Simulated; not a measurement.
**Levels of theory for OF2 (Pnma)**

All numbers come from a plane-wave code. The values are computed, spin-unpolarised, and not measurements.

Structure: OF2 (Pnma) from a database structure, at its r2SCAN+rVV10 minimum. The symmetry is Pnma (No. 62, orthorhombic); a = 9.571 Å, b = 3.087 Å, c = 5.318 Å in the conventional setting, 13.09 Å³ an atom. O has 2 F at 1.40 Å; F has 1 O at 1.40 Å.

```cif
data_structure
_symmetry_space_group_name_H-M 'Pnma'
_symmetry_Int_Tables_number 62
_cell_length_a 9.5706
_cell_length_b 3.0868
_cell_length_c 5.3179
_cell_angle_alpha 90.000
_cell_angle_beta 90.000
_cell_angle_gamma 90.000
_cell_volume 157.10
loop_
_atom_site_label
_atom_site_type_symbol
_atom_site_symmetry_multiplicity
_atom_site_Wyckoff_symbol
_atom_site_fract_x
_atom_site_fract_y
_atom_site_fract_z
_atom_site_occupancy
O1 O 4 c 0.37923 0.25000 0.92017 1
F1 F 4 c 0.95291 0.25000 0.80808 1
F2 F 4 c 0.23882 0.25000 0.84528 1
```

Relaxed lattice by functional, symmetry kept:
```
  functional  k mesh   a (Å)  b (Å)  c (Å)  volume (Å³/atom)
  PBE-D3(BJ)   4×8×4  10.155  3.438  5.869             17.08
r2SCAN+rVV10   2×6×4   9.571  3.087  5.318             13.09
```

Gaps on the r2SCAN+rVV10 cell, each the least over its mesh and the special points:
```json
{"level": "PBE", "k mesh": "4×8×6", "gap (eV)": "2.63", "kind": "indirect", "edges": "Γ → Z", "least direct gap (eV)": "2.72"}
{"level": "r2SCAN", "k mesh": "4×8×6", "gap (eV)": "3.40", "kind": "indirect", "edges": "Γ → Z", "least direct gap (eV)": "3.48"}
{"level": "HSE06", "k mesh": "2×6×4", "gap (eV)": "5.54", "kind": "indirect", "edges": "Γ → Z", "least direct gap (eV)": "5.63"}
{"level": "PBE0", "k mesh": "2×6×4", "gap (eV)": "6.35", "kind": "indirect", "edges": "Γ → Z", "least direct gap (eV)": "6.44"}
```
PBE: smearing of 0.02 eV; the others have fixed occupations.
Wave cutoffs: 420 eV, 500 eV (r2SCAN).

With HSE06 the valence top lies at Γ and the conduction bottom at Z, 5.54 eV higher; the smallest vertical gap, at Γ–Z (0.90 of the way from Γ), is 5.63 eV.

r2SCAN covers 26 % of the step from PBE to HSE06. All these functionals give a gap of the same kind, indirect.

The meshes of the hybrids are coarse, so their gaps aren't converged to the digits shown.

Wall-clock times with 12 atoms in the input: r2SCAN single point, 9.1 s; PBE band structure, 11 s; r2SCAN+rVV10 relaxation, 34 s; PBE0 single point, 56 s; PBE-D3(BJ) relaxation, 58 s; HSE06 single point, 60 s. They ran on one NVIDIA H100 GPU, with 2 threads of AMD EPYC 7R13 (Zen 3). This isn't a like-for-like benchmark. The hosts were shared with other jobs. The program was a development build.
